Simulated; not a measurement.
**AlClO: checks on the settings of a gradient run**

Aim: follow the field gradients at the nuclei of AlClO through further changes. The cell is an entry of the Crystallography Open Database (COD). Its positions were relaxed in an earlier run. Planned: a check of ecutwfc; a check of lower_state_search with dispersion with algorithm.

Computed with an electronic-structure code (DFT, PBE, plane-wave PAW, default files, scalar-relativistic, as far as a step names no other, unless a step's input says otherwise).

## (1) The structure to begin with

The structure is orthorhombic, space group Pmmn (No. 59). The conventional cell has a = 3.610 Å, b = 3.620 Å, c = 7.670 Å, α = 90.00°, β = 90.00°, γ = 90.00°. Around Al (site symmetry mm2) lie 4 O at 1.86 to 2.19 Å and 2 Cl at 2.40 Å. Around Cl (site symmetry mm2) lie 2 Al at 2.40 Å. O (site symmetry mm2) is surrounded by 4 Al at 1.86 to 2.19 Å.

Structure file:

```cif
data_structure
_symmetry_space_group_name_H-M 'P 1'
_symmetry_Int_Tables_number 1
_cell_length_a 3.6100
_cell_length_b 3.6200
_cell_length_c 7.6700
_cell_angle_alpha 90.000
_cell_angle_beta 90.000
_cell_angle_gamma 90.000
_cell_volume 100.23
loop_
_atom_site_label
_atom_site_type_symbol
_atom_site_fract_x
_atom_site_fract_y
_atom_site_fract_z
_atom_site_occupancy
Al1 Al 0.00000 0.50000 0.10989 1
Al2 Al 0.50000 0.00000 0.89011 1
Cl1 Cl 0.50000 0.50000 0.31617 1
Cl2 Cl 0.00000 0.00000 0.68383 1
O1 O 0.50000 0.50000 0.94736 1
O2 O 0.00000 0.00000 0.05264 1
```

The earlier run gave: gap on the mesh 4.12 eV, largest force 0.016 eV/Å, pressure -7.4 GPa.

Like atoms gathered into sites:

| site | atoms | first shell | V_zz (10²¹ V/m²) | η | C_Q (MHz) |
| --- | --- | --- | --- | --- | --- |
| Al | 1, 2 | 4 O at 1.86–2.19 Å, 2 Cl at 2.40 Å | -4.08 | 0.29 | -14.5 (²⁷Al) |
| Cl | 3, 4 | 2 Al at 2.40 Å, angle 98° | 12.59 | 0.91 | -24.7 (³⁵Cl) |
| O | 5, 6 | 4 Al at 1.86–2.19 Å | -4.25 | 0.92 | 2.63 (¹⁷O) |

Conventions: |V_zz| ≥ |V_yy| ≥ |V_xx|, η = (V_xx − V_yy)/V_zz, C_Q = eQV_zz/h. Nuclear quadrupole moments: year-2017 set (Pyykkö).

## (2) Trying other settings (basis.ecutwfc = 250 eV)

Contents of input.yaml:

```yaml
crystal:
  lattice:
    - [3.61, 0.0, 0.0]
    - [0.0, 3.62, 0.0]
    - [0.0, 0.0, 7.67]
  atoms:
    - { symbol: Al, position: [0.0, 0.5, 0.1098933283] }
    - { symbol: Al, position: [0.5, 0.0, 0.8901066717] }
    - { symbol: Cl, position: [0.5, 0.5, 0.3161718041] }
    - { symbol: Cl, position: [0.0, 0.0, 0.6838281959] }
    - { symbol: O, position: [0.5, 0.5, 0.9473631479] }
    - { symbol: O, position: [0.0, 0.0, 0.0526368521] }
kpoints:
  mp_grid: { grid: [5, 5, 3] }
scf:
  occupations: { method: fermi_dirac, width: 0.02 }
hamiltonian:
  xc: pbe
  pseudopotentials: { kind: paw }
output:
  forces: true
  stress: true
  populations: true
  efg:
    quadrupole_moments_barn: { Al: 0.1466, Cl: -0.08112, O: -0.02558 }
    contact_densities: true
basis:
  ecutwfc: "250 eV"
```

Run with:

```bash
$ dft run input.yaml --threads 1 --pin off --max-ram 2560MiB --backend cpu --events-out ev --progress --plain --runs-dir out
```

Log:

```text
Warning: basis.ecutwfc = 250 eV is below the records' recommended 420 eV, and the density's cutoff is lower with it unless basis.ecutrho_ratio is high enough to keep the records' density cutoff: compare with a run at a higher cutoff
Warning: RAYON_NUM_THREADS=1 ignored (pool sized by the plan → 1); use --threads N
Engine: dft, x86_64-unknown-linux-gnu
Pseudopotentials: kind: paw
Pseudopotential: Al, paw, valence charge 3, recommended cutoff 420 eV (normal), Al.paw
Pseudopotential: Cl, paw, valence charge 7, recommended cutoff 420 eV (normal), Cl.paw
Pseudopotential: O, paw, valence charge 6, recommended cutoff 420 eV (normal), O.paw
Functional definition: PBE
  parameter kappa = 0.804
  parameter beta = 0.06672455060314922
  exchange = pbe_x(kappa = kappa, mu = beta*pi^2/3)
  correlation = pbe_c(beta = beta)
Crystal: 6 atoms, lattice volume = 100.233 Å³
Basis set: ecut = 250 eV, 911 PW (Γ), exchange–correlation on 40×40×80 points (8 copies of the dense FFT grid, shifted against one another)
Bands: 22, of which v1, the nominal top of the filled ones, is band 16 counted from 1 (15 counted from 0)
Symmetry: 8 space group operations
Space group: Pmmn (ITA 59), of the structure as read, at distance tolerance 4.6e-5 Å
k-points: 18 of 75
Non-local potential: Al, projectors of the file, l = 0: 2, l = 1: 2, l = 2: 1
Non-local potential: Cl, projectors of the file, l = 0: 2, l = 1: 2, l = 2: 2
Non-local potential: O, projectors of the file, l = 0: 2, l = 1: 2, l = 2: 1
PAW form: soft (Blöchl's): semilocal exchange-correlation on the pseudo side does not see the compensation charge
PAW one-centre angular grid: Al, 110 points (default); XC on 64 Gauss nodes
PAW one-centre angular grid: Cl, 110 points (default); XC on 64 Gauss nodes
PAW one-centre angular grid: O, 110 points (default); XC on 64 Gauss nodes
Initial density: superposition of atomic densities (neutral atoms: chi_scale 0, normalization atom), corrected by the library's trained network
Initial wavefunctions: pseudopotential atomic-orbital guess
Functional: x = pbe(κ = 0.804, μ = 0.2195149727645171), c = pbe(β = 0.06672455060314922)
SCF iter   1: F=—  HF=-4373.412307 eV  |F-HF|=—  |Δ(HF+E_count)|=         —  Δρ=3.33e-2  dr2=3.76e-1  ethr=1.77e-3  ⟨swp⟩=7.2  Hψ=2232  notcnv=0
preconditioner: auto → none  [insulator: Δε(μ)=3.949 eV  Ē_g=13.562 eV  σ=0.020 eV  W_gap=1.00  n_scr=16 (ndim 8)  ℏωp=21.0 eV  f_vac=0.051  D(μ)=0.00/eV (n_scr^D=0)  ε∞_Penn≈3.4]
SCF iter   2: F=—  HF=-4373.362631 eV  |F-HF|=—  |Δ(HF+E_count)|=   4.97e-2  Δρ=1.41e-2  dr2=1.59e-1  ethr=1.18e-3  ⟨swp⟩=2.2  Hψ=908  notcnv=0  defer=31
SCF iter   3: F=—  HF=-4373.336538 eV  |F-HF|=—  |Δ(HF+E_count)|=   2.61e-2  Δρ=7.94e-3  dr2=1.37e-2  ethr=4.97e-4  ⟨swp⟩=2.1  Hψ=655  notcnv=0  defer=32
SCF iter   4: F=—  HF=-4373.341897 eV  |F-HF|=—  |Δ(HF+E_count)|=   5.36e-3  Δρ=2.26e-3  dr2=5.15e-3  ethr=4.28e-5  ⟨swp⟩=2.8  Hψ=841  notcnv=0  defer=32
SCF iter   5: F=—  HF=-4373.341292 eV  |F-HF|=—  |Δ(HF+E_count)|=   6.05e-4  Δρ=4.22e-4  dr2=6.26e-5  ethr=1.61e-5  ⟨swp⟩=2.2  Hψ=587  notcnv=0  defer=32
SCF iter   6: F=—  HF=-4373.340011 eV  |F-HF|=—  |Δ(HF+E_count)|=   1.28e-3  Δρ=1.08e-4  dr2=9.40e-6  ethr=1.96e-7  ⟨swp⟩=2.0  Hψ=646  notcnv=0  defer=32
SCF iter   7: F=—  HF=-4373.340013 eV  |F-HF|=—  |Δ(HF+E_count)|=   2.28e-6  Δρ=1.61e-5  dr2=2.83e-7  ethr=2.94e-8  ⟨swp⟩=2.1  Hψ=538  notcnv=0  defer=32
SCF iter   8: F=-4373.340013 eV  HF=-4373.340013 eV  |F-HF|=1.19e-8  |Δ(HF+E_count)|=   4.79e-8  Δρ=3.86e-6  dr2=2.01e-8  ethr=3.13e-10  ⟨swp⟩=10.3  Hψ=1871  notcnv=0
SCF 1 converged in 8 iterations: F = -4373.340013 eV  dr2 = 2.01e-8
SCF converged after 8 iterations
Free energy (F): -4373.340013 eV
Harris-Foulkes:  -4373.340013 eV  (|F-HF|=1.19e-8)
Internal energy: -4373.340013 eV  (E = F + TS)
E sigma→0 (E₀):  -4373.340013 eV
Fermi energy:    4.904325 eV
--- Per-component energies (eV) ---
  E_band       = -89.207003
  E_kinetic    = 737.161918
  E_local      = -1701.325047  (includes V_loc(G=0)·N_el)
  E_nonlocal   = 155.626586
  E_hartree    = 641.860394
  E_xc         = -446.792264
  E_vxc        = -497.703735  (∫ρ·V_xc dr)
  E_paw        = -2563.829747  (= ΣΔE_a)
  E_vpaw       = -66.717908  (= ΣTr[D̂ρ^β])
  E_aug_tail   = 0.027454  (compensation charges beyond the density's cutoff)
  E_ewald      = -1196.069307
  E_smearing   = -0.000000  (= −TS)
  E_closure    = -0.000000  (closes the sum)
  Σ components = -4373.340013   (vs F -4373.340013, Δ=0.00e0)
--- Forces (eV/Å), atoms counted from 1 ---
  atom   1  Al     0.00000000    -0.00000000    -0.03778511
  atom   2  Al     0.00000000     0.00000000     0.03778511
  atom   3  Cl     0.00000000     0.00000000     0.04876356
  atom   4  Cl     0.00000000    -0.00000000    -0.04876356
  atom   5  O      0.00000000     0.00000000     0.28485383
  atom   6  O      0.00000000    -0.00000000    -0.28485383
  max |Σ_I F_I| component: 0.00e0 eV/Å
--- Stress (GPa, compression-positive) ---
      -17.317959       0.000000      -0.000000
        0.000000      -4.979952      -0.000000
       -0.000000      -0.000000       0.835591
  P = ⅓ Tr σ = -7.1541 GPa (-71.541 kbar)
--- PAW observables at the nuclei: V_zz in 10²¹ V/m², potentials from the cell's mean, atoms counted from 1 ---
  atom   1  Al V_zz =    -4.046895   η = 0.2915   by run symmetry: allowed   C_q = -14.3453 MHz
            electrostatic potential = -1223.901484 V   contact ρ = 10078.935772 e/Å³
  atom   2  Al V_zz =    -4.046895   η = 0.2915   by run symmetry: allowed   C_q = -14.3453 MHz
            electrostatic potential = -1223.901484 V   contact ρ = 10078.935772 e/Å³
  atom   3  Cl V_zz =   +12.526888   η = 0.9165   by run symmetry: allowed   C_q = -24.5712 MHz
            electrostatic potential = -1774.144763 V   contact ρ = 24095.237770 e/Å³
  atom   4  Cl V_zz =   +12.526888   η = 0.9165   by run symmetry: allowed   C_q = -24.5712 MHz
            electrostatic potential = -1774.144763 V   contact ρ = 24095.237770 e/Å³
  atom   5  O  V_zz =    -3.651219   η = 0.8549   by run symmetry: allowed   C_q = +2.2584 MHz
            electrostatic potential = -616.455358 V   contact ρ = 2156.571240 e/Å³
  atom   6  O  V_zz =    -3.651219   η = 0.8549   by run symmetry: allowed   C_q = +2.2584 MHz
            electrostatic potential = -616.455358 V   contact ρ = 2156.571240 e/Å³
--- Band table (eV; the first three rows and the last of 18) ---
  k-point 0: bands = ["-15.6563", "-13.8651", "-10.6658", "-10.6406", "-2.2307", "-1.2193", "-1.1940", "0.0042", "0.2445", "1.0198", "1.3324", "1.5808", "2.1939", "2.5081", "2.6674", "2.9038", "6.9041", "7.9584", "9.8595", "10.2677", "12.4349", "12.6394"]
  k-point 1: bands = ["-15.6545", "-13.8651", "-10.7911", "-10.5099", "-2.2371", "-1.4051", "-1.2048", "0.2734", "0.3227", "1.1818", "1.2219", "1.7249", "2.1854", "2.4079", "2.4561", "2.7302", "7.3323", "7.9228", "9.7994", "10.0835", "12.2354", "12.2891"]
  k-point 2: bands = ["-15.4619", "-13.9907", "-10.6097", "-10.6003", "-2.5686", "-0.9973", "-0.9500", "-0.7824", "0.7817", "1.1149", "1.4085", "1.6182", "1.8055", "2.0562", "2.1672", "2.7836", "7.7388", "8.4406", "9.8961", "10.3168", "12.4138", "12.8342"]
  k-point 17: bands = ["-14.6547", "-14.4711", "-10.2651", "-10.2344", "-3.4787", "-3.2500", "-0.6772", "-0.4547", "0.0230", "0.1396", "1.1549", "1.2183", "1.7205", "1.9414", "2.2196", "2.2723", "9.8773", "9.9004", "10.6348", "10.9176", "12.2965", "12.4265"]
--- Löwdin populations: 6 sites ---
  site symbol       q [e]
     0     Al      1.8411
     1     Al      1.8411
     2     Cl      7.2067
     3     Cl      7.2067
     4      O      6.8445
     5      O      6.8445
  spilling = 0.006733 (of n_electrons = 32.000000)
```

It took 1.9 s on 1 thread of Intel Xeon 6975P-C (Granite Rapids), shared host; peak memory 0.37 GiB.

State: gap on the mesh 4.00 eV, largest force 0.285 eV/Å, pressure -7.2 GPa.

Against step 1 (V_zz in 10²¹ V/m²):

```csv
site,atoms,"V_zz, PBE relaxed","V_zz, ecutwfc 250 eV","η, PBE relaxed","η, ecutwfc 250 eV"
Al,"1, 2",-4.08,-4.05,0.29,0.29
Cl,"3, 4",12.59,12.53,0.91,0.92
O,"5, 6",-4.25,-3.65,0.92,0.85
```

The sizes of the gradients above 0.15 moved by 0.9 % in the median, 14 % at the site that moves most (small gradients counted from 0.15; O, -4.25 to -3.65). The free energy moved by +642.1 meV/atom. These settings are under the usual standard, and the error shows.

## (3) Settings changed: scf.lower_state_search = light, hamiltonian.dispersion = d4, scf.algorithm = density_mixing

Edit input.yaml of step 2 so:

```diff
@@ -16,2 +16,4 @@
   occupations: { method: fermi_dirac, width: 0.02 }
+  lower_state_search: light
+  algorithm: density_mixing
 hamiltonian:
@@ -19,2 +21,3 @@
   pseudopotentials: { kind: paw }
+  dispersion: d4
 output:
@@ -26,3 +29 @@
     contact_densities: true
-basis:
-  ecutwfc: "250 eV"
```

Run with:

```bash
$ dft run input.yaml --threads 1 --pin off --max-ram 2560MiB --backend cpu --events-out ev --progress --plain --runs-dir out
```

Log:

```text
Warning: RAYON_NUM_THREADS=1 ignored (pool sized by the plan → 1); use --threads N
Engine: dft, x86_64-unknown-linux-gnu
Pseudopotentials: kind: paw
Pseudopotential: Al, paw, valence charge 3, recommended cutoff 420 eV (normal), Al.paw
Pseudopotential: Cl, paw, valence charge 7, recommended cutoff 420 eV (normal), Cl.paw
Pseudopotential: O, paw, valence charge 6, recommended cutoff 420 eV (normal), O.paw
Functional definition: PBE
  parameter kappa = 0.804
  parameter beta = 0.06672455060314922
  exchange = pbe_x(kappa = kappa, mu = beta*pi^2/3)
  correlation = pbe_c(beta = beta)
Crystal: 6 atoms, lattice volume = 100.233 Å³
Basis set: ecut = 420 eV, 1945 PW (Γ), exchange–correlation on 50×50×108 points (8 copies of the dense FFT grid, shifted against one another)
Bands: 22, of which v1, the nominal top of the filled ones, is band 16 counted from 1 (15 counted from 0)
Symmetry: 8 space group operations
Space group: Pmmn (ITA 59), of the structure as read, at distance tolerance 4.6e-5 Å
k-points: 18 of 75
Non-local potential: Al, projectors of the file, l = 0: 2, l = 1: 2, l = 2: 1
Non-local potential: Cl, projectors of the file, l = 0: 2, l = 1: 2, l = 2: 2
Non-local potential: O, projectors of the file, l = 0: 2, l = 1: 2, l = 2: 1
PAW form: soft (Blöchl's): semilocal exchange-correlation on the pseudo side does not see the compensation charge
PAW one-centre angular grid: Al, 110 points (default); XC on 64 Gauss nodes
PAW one-centre angular grid: Cl, 110 points (default); XC on 64 Gauss nodes
PAW one-centre angular grid: O, 110 points (default); XC on 64 Gauss nodes
Initial density: superposition of atomic densities (neutral atoms: chi_scale 0, normalization atom), corrected by the library's trained network
Initial wavefunctions: pseudopotential atomic-orbital guess
Functional: x = pbe(κ = 0.804, μ = 0.2195149727645171), c = pbe(β = 0.06672455060314922)
SCF iter   1: F=—  HF=-4378.449683 eV  |F-HF|=—  |Δ(HF+E_count)|=         —  Δρ=1.30e-3  dr2=8.08e-4  ethr=1.77e-3  ⟨swp⟩=7.2  Hψ=2287  notcnv=0
preconditioner: auto → none  [insulator: Δε(μ)=4.118 eV  Ē_g=13.588 eV  σ=0.020 eV  W_gap=1.00  n_scr=16 (ndim 8)  ℏωp=21.0 eV  f_vac=0.052  D(μ)=0.00/eV (n_scr^D=0)  ε∞_Penn≈3.4]
SCF iter   2: F=—  HF=-4378.450566 eV  |F-HF|=—  |Δ(HF+E_count)|=   8.84e-4  Δρ=6.88e-4  dr2=1.98e-4  ethr=2.52e-6  ⟨swp⟩=2.0  Hψ=892  notcnv=0  defer=25
SCF iter   3: F=—  HF=-4378.450786 eV  |F-HF|=—  |Δ(HF+E_count)|=   2.19e-4  Δρ=3.85e-4  dr2=8.39e-5  ethr=6.18e-7  ⟨swp⟩=2.1  Hψ=643  notcnv=0  defer=25
SCF iter   4: F=—  HF=-4378.450832 eV  |F-HF|=—  |Δ(HF+E_count)|=   4.61e-5  Δρ=7.54e-5  dr2=4.85e-6  ethr=2.62e-7  ⟨swp⟩=2.0  Hψ=573  notcnv=0  defer=25
SCF iter   5: F=—  HF=-4378.450837 eV  |F-HF|=—  |Δ(HF+E_count)|=   4.96e-6  Δρ=3.51e-5  dr2=2.65e-6  ethr=1.51e-8  ⟨swp⟩=2.0  Hψ=610  notcnv=0  defer=25
SCF iter   6: F=-4378.450837 eV  HF=-4378.450837 eV  |F-HF|=6.47e-8  |Δ(HF+E_count)|=   2.26e-7  Δρ=9.65e-6  dr2=4.34e-8  ethr=3.13e-10  ⟨swp⟩=8.4  Hψ=2098  notcnv=0
SCF 1 converged in 6 iterations: F = -4378.450837 eV  dr2 = 4.34e-8
SCF converged after 6 iterations
Free energy (F): -4378.450837 eV
Harris-Foulkes:  -4378.450837 eV  (|F-HF|=6.47e-8)
Internal energy: -4378.450837 eV  (E = F + TS)
E sigma→0 (E₀):  -4378.450837 eV
Fermi energy:    4.930233 eV
--- Per-component energies (eV) ---
  E_band       = -88.218553
  E_kinetic    = 722.881007
  E_local      = -1707.861337  (includes V_loc(G=0)·N_el)
  E_nonlocal   = 169.340952
  E_hartree    = 645.639348
  E_xc         = -442.329182
  E_vxc        = -491.892301  (∫ρ·V_xc dr)
  E_paw        = -2568.799366  (= ΣΔE_a)
  E_vpaw       = -71.972553  (= ΣTr[D̂ρ^β])
  E_aug_tail   = 0.005158  (compensation charges beyond the density's cutoff)
  E_ewald      = -1196.069307
  E_disp       = -1.258109  (pairwise vdW)
  E_smearing   = -0.000000  (= −TS)
  E_closure    = 0.000000  (closes the sum)
  Σ components = -4378.450837   (vs F -4378.450837, Δ=0.00e0)
--- Forces (eV/Å), atoms counted from 1 ---
  atom   1  Al     0.00000000    -0.00000000    -0.02797228
  atom   2  Al     0.00000000     0.00000000     0.02797228
  atom   3  Cl     0.00000000    -0.00000000    -0.00978661
  atom   4  Cl     0.00000000     0.00000000     0.00978661
  atom   5  O      0.00000000     0.00000000     0.00421373
  atom   6  O      0.00000000     0.00000000    -0.00421373
  max |Σ_I F_I| component: 8.67e-19 eV/Å
--- Stress (GPa, compression-positive) ---
      -18.311858       0.000000      -0.000000
        0.000000      -9.284829      -0.000000
       -0.000000      -0.000000      -0.501135
  P = ⅓ Tr σ = -9.3659 GPa (-93.659 kbar)
--- PAW observables at the nuclei: V_zz in 10²¹ V/m², potentials from the cell's mean, atoms counted from 1 ---
  atom   1  Al V_zz =    -4.084708   η = 0.2857   by run symmetry: allowed   C_q = -14.4794 MHz
            electrostatic potential = -1223.914328 V   contact ρ = 10078.816102 e/Å³
  atom   2  Al V_zz =    -4.084708   η = 0.2857   by run symmetry: allowed   C_q = -14.4794 MHz
            electrostatic potential = -1223.914328 V   contact ρ = 10078.816102 e/Å³
  atom   3  Cl V_zz =   +12.588518   η = 0.9136   by run symmetry: allowed   C_q = -24.6920 MHz
            electrostatic potential = -1774.269768 V   contact ρ = 24095.217342 e/Å³
  atom   4  Cl V_zz =   +12.588518   η = 0.9136   by run symmetry: allowed   C_q = -24.6920 MHz
            electrostatic potential = -1774.269768 V   contact ρ = 24095.217342 e/Å³
  atom   5  O  V_zz =    -4.247781   η = 0.9187   by run symmetry: allowed   C_q = +2.6273 MHz
            electrostatic potential = -619.272731 V   contact ρ = 2155.676875 e/Å³
  atom   6  O  V_zz =    -4.247781   η = 0.9187   by run symmetry: allowed   C_q = +2.6273 MHz
            electrostatic potential = -619.272731 V   contact ρ = 2155.676875 e/Å³
--- Band table (eV; the first three rows and the last of 18) ---
  k-point 0: bands = ["-15.3663", "-13.5062", "-10.6696", "-10.6524", "-2.2541", "-1.2260", "-1.2127", "0.0106", "0.3540", "0.9849", "1.3342", "1.5664", "2.2571", "2.4942", "2.6505", "2.8704", "6.9886", "7.9612", "9.8199", "10.2486", "12.4192", "12.5742"]
  k-point 1: bands = ["-15.3656", "-13.5065", "-10.8018", "-10.5144", "-2.2532", "-1.4117", "-1.2215", "0.3227", "0.3503", "1.1773", "1.2151", "1.7024", "2.2434", "2.3889", "2.4430", "2.7097", "7.4103", "7.9277", "9.7551", "10.0696", "12.2115", "12.2173"]
  k-point 2: bands = ["-15.1694", "-13.6399", "-10.6145", "-10.6129", "-2.5995", "-0.9823", "-0.9628", "-0.7997", "0.7753", "1.0842", "1.4051", "1.5984", "1.8323", "2.0329", "2.1470", "2.7572", "7.7899", "8.4339", "9.8853", "10.2716", "12.3447", "12.8155"]
  k-point 17: bands = ["-14.3340", "-14.1415", "-10.2766", "-10.2448", "-3.4794", "-3.2598", "-0.7021", "-0.4811", "-0.0064", "0.1146", "1.1464", "1.2186", "1.7127", "1.9284", "2.2036", "2.2582", "9.8635", "9.8862", "10.6436", "10.9099", "12.2531", "12.3926"]
--- Löwdin populations: 6 sites ---
  site symbol       q [e]
     0     Al      1.8615
     1     Al      1.8615
     2     Cl      7.2068
     3     Cl      7.2068
     4      O      6.8126
     5      O      6.8126
  spilling = 0.007447 (of n_electrons = 32.000000)
```

Run time: 3 s. Hardware: 1 thread of Intel Xeon 6975P-C (Granite Rapids), shared host; peak memory 0.45 GiB.

The run ends with gap on the mesh 4.12 eV, largest force 0.028 eV/Å, pressure -9.4 GPa.

What changed since step 1 (V_zz in 10²¹ V/m²):

```csv
site,atoms,"V_zz, PBE relaxed","V_zz, new settings","η, PBE relaxed","η, new settings"
Al,"1, 2",-4.08,-4.08,0.29,0.29
Cl,"3, 4",12.59,12.59,0.91,0.91
O,"5, 6",-4.25,-4.25,0.92,0.92
```

The sizes of the gradients above 0.15 moved by less than 0.1 % at any site. An added dispersion term adds to energy, forces and stress but leaves the density alone.

## (4) Outcome

```
                                                                                                           quantity                                                                                                                          value
                                                                                                     state (step 1)                                                           gap on the mesh 4.12 eV, largest force 0.016 eV/Å, pressure -7.4 GPa
                                                                                   V_zz by site, step 1 (10²¹ V/m²)                                                                                                    Al -4.08, Cl 12.59, O -4.25
                                                                                        largest C_Q in size, step 1                                                                                                           24.7 MHz, ³⁵Cl at Cl
                                                                     step 2 (basis.ecutwfc = 250 eV) against step 1  0.9 % in the median, 14 % at the site that moves most (small gradients counted from 0.15; O, -4.25 to -3.65); coarse settings
step 3 (scf.lower_state_search = light, hamiltonian.dispersion = d4, scf.algorithm = density_mixing) against step 1                                                                                                    less than 0.1 % at any site
```

In words: The largest gradient sits at Cl (2 Al at 2.40 Å, angle 98°). At this cell the PBE pressure is -7 GPa (principal stresses up to 16 GPa in size), so it isn't the equilibrium cell of PBE.

The gaps are Kohn-Sham values of a semilocal functional, not quasiparticle or optical gaps. Such gaps usually fall short of the measured ones.
